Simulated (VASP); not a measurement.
Write the native input for VASP 6.6.1 that does the following.

```yaml
Task: relaxation of cell and atoms
Functional: PBEsol
Potentials_or_basis: VASP PAW PBE potentials, release 64 (Ti_sv, S)
Cutoff: 600 eV
k_mesh: 5 × 6 × 3
Occupations: fermi-dirac, width 0.05 eV
Spin: no spin polarisation
Target_pressure: 5 GPa
Further_INCAR_settings: ALGO = Normal; EDIFF = 1e-06; IBRION = 2; EDIFFG = -0.01; NSW = 60; ISIF = 3
Target_pressure: 5 GPa
```

The structure of TiS3 lies in POSCAR:

```
TiS3
1.0
    4.9476000000      0.0000000000      0.0000000000
    0.0000000000      3.3787000000      0.0000000000
   -1.1595383790      0.0000000000      8.6707107643
Ti S
2 6
Direct
    0.7128000000      0.7500000000      0.8490000000
    0.2872000000      0.2500000000      0.1510000000
    0.1117000000      0.7500000000      0.3270000000
    0.8883000000      0.2500000000      0.6730000000
    0.2399000000      0.7500000000      0.9486000000
    0.7601000000      0.2500000000      0.0514000000
    0.5386000000      0.7500000000      0.3236000000
    0.4614000000      0.2500000000      0.6764000000
```

The input as run:

INCAR

```
SYSTEM = TiS3
PREC = Accurate
ENCUT = 600
EDIFF = 1E-6
ISMEAR = -1
SIGMA = 0.05
LREAL = .FALSE.
LASPH = .TRUE.
NELM = 80
ALGO = Normal
ISIF = 3
LWAVE = .FALSE.
LCHARG = .FALSE.
GGA = PS
IBRION = 2
NSW = 60
EDIFFG = -0.01
PSTRESS = 50
```

KPOINTS

```
regular mesh
0
G
  5 6 3
  0 0 0
```

Potentials or basis: VASP PAW PBE potentials, release 64 (Ti_sv, S).

Command:

```console
$ cat potpaw_PBE.64/Ti_sv/POTCAR potpaw_PBE.64/S/POTCAR > POTCAR
$ mpirun -np 1 vasp_std > vasp.out
```

Results of the run:

```json
{
  "Relaxed volume": "16.35 Å³/atom",
  "Relaxed cell": "a = 4.767 Å, b = 3.311 Å, c = 8.354 Å, α = 90.00°, β = 97.35°, γ = 90.00°",
  "Space group after relaxing (to 0.05 Å)": "P2_1/m (No. 11)",
  "Energy change on relaxing (the enthalpy is what falls)": "+8.6 meV/atom",
  "Ionic steps": "42",
  "Pressure after relaxing": "5.0 GPa",
  "Largest force after relaxing": "0.007 eV/Å",
  "Band gap on the k mesh": "none (metal or under the smearing width)"
}
```

Caveat: the cell is relaxed towards a set pressure, so the enthalpy falls and the energy may rise; the PAW data sets were made with another functional, which shifts forces and pressure a little; this functional lacks dispersion, which binds the layers, so the pressure and a relaxed spacing across them are unreliable.

Wall time 38 min on 1 thread of Intel(R) Xeon(R) 6975P-C (Granite Rapids) (shared host), peak memory 0.4 GiB.
